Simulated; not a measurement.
## YTe: levels along high-symmetry lines

```
Y Te
1.0
     0.00000    3.04750    3.04750
     3.04750    0.00000    3.04750
     3.04750    3.04750    0.00000
Y Te
1 1
Direct
  0.00000 0.00000 0.00000
  0.50000 0.50000 0.50000
```

Atom numbers follow the list: Y1, Te2.

The cell is COD entry 9008769, as deposited and not checked against the literature; nothing was relaxed.

Spin polarisation is left out, and whether a magnetic state lies lower isn't shown here.

No spin–orbit coupling, which matters for the heavy atoms here.

Theory: DFT, PBE, all-electron LAPW, scalar-relativistic.

Settings: a Γ-centred 12×12×12 k mesh, Fermi–Dirac smearing of 0.05 eV, basis error target 0.5 meV/atom, no spin polarisation.

Points in fractions of the reciprocal vectors of this cell: Γ (0, 0, 0), X (0.5, 0, 0.5), U (0.625, 0.25, 0.625), K (0.375, 0.375, 0.75), L (0.5, 0.5, 0.5), W (0.5, 0.25, 0.75). The path joins them by straight lines in the order Γ–X–U–K–Γ–L–W–X; legs that retrace an earlier one aren't tabulated. Energies are in eV from the Fermi level.

(1) Metal or insulator at this level of theory?

(2) Tabulate bands 23 to 29, counted from the lowest band of the run, along the path.

## Answers

(1) No gap opens: metallic or semimetallic.

(2) 
```json
{"k (1/Å)": "0.00", "point": "Γ", "band 23": "-2.24", "band 24": "-2.24", "band 25": "-2.24", "band 26": "-0.29", "band 27": "-0.29", "band 28": "-0.29", "band 29": "0.32"}
{"k (1/Å)": "0.15", "point": "", "band 23": "-2.88", "band 24": "-2.41", "band 25": "-2.41", "band 26": "-0.41", "band 27": "0.01", "band 28": "0.01", "band 29": "0.36"}
{"k (1/Å)": "0.29", "point": "", "band 23": "-3.90", "band 24": "-2.73", "band 25": "-2.73", "band 26": "-0.72", "band 27": "0.47", "band 28": "0.67", "band 29": "0.67"}
{"k (1/Å)": "0.44", "point": "", "band 23": "-4.71", "band 24": "-3.01", "band 25": "-3.01", "band 26": "-1.09", "band 27": "0.63", "band 28": "1.42", "band 29": "1.44"}
{"k (1/Å)": "0.59", "point": "", "band 23": "-5.19", "band 24": "-3.20", "band 25": "-3.20", "band 26": "-1.44", "band 27": "0.84", "band 28": "1.79", "band 29": "2.08"}
{"k (1/Å)": "0.74", "point": "", "band 23": "-5.32", "band 24": "-3.31", "band 25": "-3.31", "band 26": "-1.71", "band 27": "1.03", "band 28": "2.02", "band 29": "2.44"}
{"k (1/Å)": "0.88", "point": "", "band 23": "-5.24", "band 24": "-3.37", "band 25": "-3.37", "band 26": "-1.88", "band 27": "1.18", "band 28": "1.75", "band 29": "2.53"}
{"k (1/Å)": "1.03", "point": "X", "band 23": "-5.18", "band 24": "-3.38", "band 25": "-3.38", "band 26": "-1.94", "band 27": "1.24", "band 28": "1.50", "band 29": "2.54"}
{"k (1/Å)": "1.08", "point": "", "band 23": "-5.17", "band 24": "-3.45", "band 25": "-3.39", "band 26": "-1.88", "band 27": "1.27", "band 28": "1.54", "band 29": "2.53"}
{"k (1/Å)": "1.14", "point": "", "band 23": "-5.16", "band 24": "-3.63", "band 25": "-3.43", "band 26": "-1.73", "band 27": "1.36", "band 28": "1.64", "band 29": "2.49"}
{"k (1/Å)": "1.19", "point": "", "band 23": "-5.14", "band 24": "-3.88", "band 25": "-3.50", "band 26": "-1.53", "band 27": "1.52", "band 28": "1.78", "band 29": "2.44"}
{"k (1/Å)": "1.24", "point": "", "band 23": "-5.10", "band 24": "-4.15", "band 25": "-3.57", "band 26": "-1.30", "band 27": "1.72", "band 28": "1.93", "band 29": "2.36"}
{"k (1/Å)": "1.29", "point": "", "band 23": "-5.06", "band 24": "-4.42", "band 25": "-3.66", "band 26": "-1.05", "band 27": "1.97", "band 28": "2.06", "band 29": "2.27"}
{"k (1/Å)": "1.34", "point": "", "band 23": "-5.01", "band 24": "-4.69", "band 25": "-3.75", "band 26": "-0.79", "band 27": "2.14", "band 28": "2.16", "band 29": "2.25"}
{"k (1/Å)": "1.40", "point": "U", "band 23": "-4.95", "band 24": "-4.94", "band 25": "-3.84", "band 26": "-0.51", "band 27": "2.04", "band 28": "2.16", "band 29": "2.32"}
{"k (1/Å)": "1.49", "point": "", "band 23": "-5.08", "band 24": "-4.86", "band 25": "-3.93", "band 26": "-0.28", "band 27": "1.83", "band 28": "2.08", "band 29": "2.38"}
{"k (1/Å)": "1.58", "point": "", "band 23": "-5.19", "band 24": "-4.75", "band 25": "-4.09", "band 26": "0.08", "band 27": "1.44", "band 28": "2.00", "band 29": "2.47"}
{"k (1/Å)": "1.67", "point": "", "band 23": "-5.24", "band 24": "-4.65", "band 25": "-4.23", "band 26": "0.52", "band 27": "1.00", "band 28": "1.95", "band 29": "2.52"}
{"k (1/Å)": "1.76", "point": "", "band 23": "-5.24", "band 24": "-4.65", "band 25": "-4.23", "band 26": "0.52", "band 27": "1.00", "band 28": "1.95", "band 29": "2.52"}
{"k (1/Å)": "1.85", "point": "", "band 23": "-5.19", "band 24": "-4.75", "band 25": "-4.09", "band 26": "0.08", "band 27": "1.44", "band 28": "2.00", "band 29": "2.47"}
{"k (1/Å)": "1.94", "point": "", "band 23": "-5.08", "band 24": "-4.86", "band 25": "-3.93", "band 26": "-0.28", "band 27": "1.83", "band 28": "2.08", "band 29": "2.38"}
{"k (1/Å)": "2.03", "point": "K", "band 23": "-4.95", "band 24": "-4.94", "band 25": "-3.84", "band 26": "-0.51", "band 27": "2.04", "band 28": "2.16", "band 29": "2.32"}
{"k (1/Å)": "2.18", "point": "", "band 23": "-5.50", "band 24": "-4.71", "band 25": "-4.05", "band 26": "0.43", "band 27": "1.60", "band 28": "1.99", "band 29": "2.03"}
{"k (1/Å)": "2.34", "point": "", "band 23": "-5.68", "band 24": "-4.38", "band 25": "-4.11", "band 26": "1.12", "band 27": "1.46", "band 28": "1.60", "band 29": "1.67"}
{"k (1/Å)": "2.50", "point": "", "band 23": "-5.43", "band 24": "-3.98", "band 25": "-3.95", "band 26": "0.65", "band 27": "1.11", "band 28": "1.30", "band 29": "1.84"}
{"k (1/Å)": "2.65", "point": "", "band 23": "-4.79", "band 24": "-3.65", "band 25": "-3.45", "band 26": "0.26", "band 27": "0.62", "band 28": "0.92", "band 29": "1.20"}
{"k (1/Å)": "2.81", "point": "", "band 23": "-3.87", "band 24": "-3.15", "band 25": "-2.91", "band 26": "-0.04", "band 27": "0.18", "band 28": "0.42", "band 29": "0.76"}
{"k (1/Å)": "2.96", "point": "", "band 23": "-2.84", "band 24": "-2.57", "band 25": "-2.45", "band 26": "-0.22", "band 27": "-0.15", "band 28": "-0.04", "band 29": "0.49"}
{"k (1/Å)": "3.12", "point": "Γ", "band 23": "-2.24", "band 24": "-2.24", "band 25": "-2.24", "band 26": "-0.29", "band 27": "-0.29", "band 28": "-0.29", "band 29": "0.32"}
{"k (1/Å)": "3.25", "point": "", "band 23": "-2.65", "band 24": "-2.44", "band 25": "-2.44", "band 26": "-0.19", "band 27": "-0.19", "band 28": "-0.17", "band 29": "0.58"}
{"k (1/Å)": "3.38", "point": "", "band 23": "-3.47", "band 24": "-2.86", "band 25": "-2.86", "band 26": "-0.03", "band 27": "0.02", "band 28": "0.02", "band 29": "1.23"}
{"k (1/Å)": "3.50", "point": "", "band 23": "-4.35", "band 24": "-3.30", "band 25": "-3.30", "band 26": "0.11", "band 27": "0.33", "band 28": "0.33", "band 29": "2.08"}
{"k (1/Å)": "3.63", "point": "", "band 23": "-5.15", "band 24": "-3.68", "band 25": "-3.68", "band 26": "0.32", "band 27": "0.72", "band 28": "0.72", "band 29": "2.99"}
{"k (1/Å)": "3.76", "point": "", "band 23": "-5.80", "band 24": "-3.96", "band 25": "-3.96", "band 26": "0.64", "band 27": "1.17", "band 28": "1.17", "band 29": "3.25"}
{"k (1/Å)": "3.89", "point": "", "band 23": "-6.23", "band 24": "-4.14", "band 25": "-4.14", "band 26": "1.10", "band 27": "1.58", "band 28": "1.58", "band 29": "2.49"}
{"k (1/Å)": "4.01", "point": "L", "band 23": "-6.38", "band 24": "-4.20", "band 25": "-4.20", "band 26": "1.56", "band 27": "1.76", "band 28": "1.76", "band 29": "1.91"}
{"k (1/Å)": "4.12", "point": "", "band 23": "-6.33", "band 24": "-4.23", "band 25": "-4.19", "band 26": "1.34", "band 27": "1.72", "band 28": "1.86", "band 29": "2.07"}
{"k (1/Å)": "4.22", "point": "", "band 23": "-6.19", "band 24": "-4.30", "band 25": "-4.16", "band 26": "1.12", "band 27": "1.48", "band 28": "1.90", "band 29": "2.52"}
{"k (1/Å)": "4.33", "point": "", "band 23": "-5.96", "band 24": "-4.41", "band 25": "-4.13", "band 26": "0.97", "band 27": "1.15", "band 28": "2.00", "band 29": "2.90"}
{"k (1/Å)": "4.43", "point": "", "band 23": "-5.67", "band 24": "-4.52", "band 25": "-4.14", "band 26": "0.87", "band 27": "0.87", "band 28": "2.09", "band 29": "2.92"}
{"k (1/Å)": "4.53", "point": "", "band 23": "-5.34", "band 24": "-4.61", "band 25": "-4.22", "band 26": "0.72", "band 27": "0.81", "band 28": "2.02", "band 29": "2.55"}
{"k (1/Å)": "4.64", "point": "", "band 23": "-4.99", "band 24": "-4.67", "band 25": "-4.39", "band 26": "0.72", "band 27": "0.79", "band 28": "1.67", "band 29": "2.52"}
{"k (1/Å)": "4.74", "point": "W", "band 23": "-4.69", "band 24": "-4.69", "band 25": "-4.62", "band 26": "0.78", "band 27": "0.78", "band 28": "1.47", "band 29": "2.54"}
{"k (1/Å)": "4.82", "point": "", "band 23": "-4.83", "band 24": "-4.57", "band 25": "-4.53", "band 26": "0.29", "band 27": "1.24", "band 28": "1.46", "band 29": "2.54"}
{"k (1/Å)": "4.89", "point": "", "band 23": "-4.94", "band 24": "-4.43", "band 25": "-4.34", "band 26": "-0.20", "band 27": "1.44", "band 28": "1.65", "band 29": "2.54"}
{"k (1/Å)": "4.96", "point": "", "band 23": "-5.03", "band 24": "-4.21", "band 25": "-4.13", "band 26": "-0.68", "band 27": "1.42", "band 28": "1.99", "band 29": "2.49"}
{"k (1/Å)": "5.04", "point": "", "band 23": "-5.09", "band 24": "-3.94", "band 25": "-3.90", "band 26": "-1.13", "band 27": "1.38", "band 28": "2.24", "band 29": "2.24"}
{"k (1/Å)": "5.11", "point": "", "band 23": "-5.14", "band 24": "-3.67", "band 25": "-3.66", "band 26": "-1.53", "band 27": "1.35", "band 28": "1.86", "band 29": "2.41"}
{"k (1/Å)": "5.18", "point": "", "band 23": "-5.17", "band 24": "-3.47", "band 25": "-3.46", "band 26": "-1.82", "band 27": "1.29", "band 28": "1.58", "band 29": "2.51"}
{"k (1/Å)": "5.26", "point": "X", "band 23": "-5.18", "band 24": "-3.38", "band 25": "-3.38", "band 26": "-1.94", "band 27": "1.24", "band 28": "1.50", "band 29": "2.54"}
```

Timing: the run behind this (2 atoms in its input) took 41 s (wall time) on one thread (processor not recorded). Command: `dft run input.yaml --threads 1 --pin off --max-ram 2048MiB --backend cpu --events-out ev --progress --plain --runs-dir out`. The program was a development build.
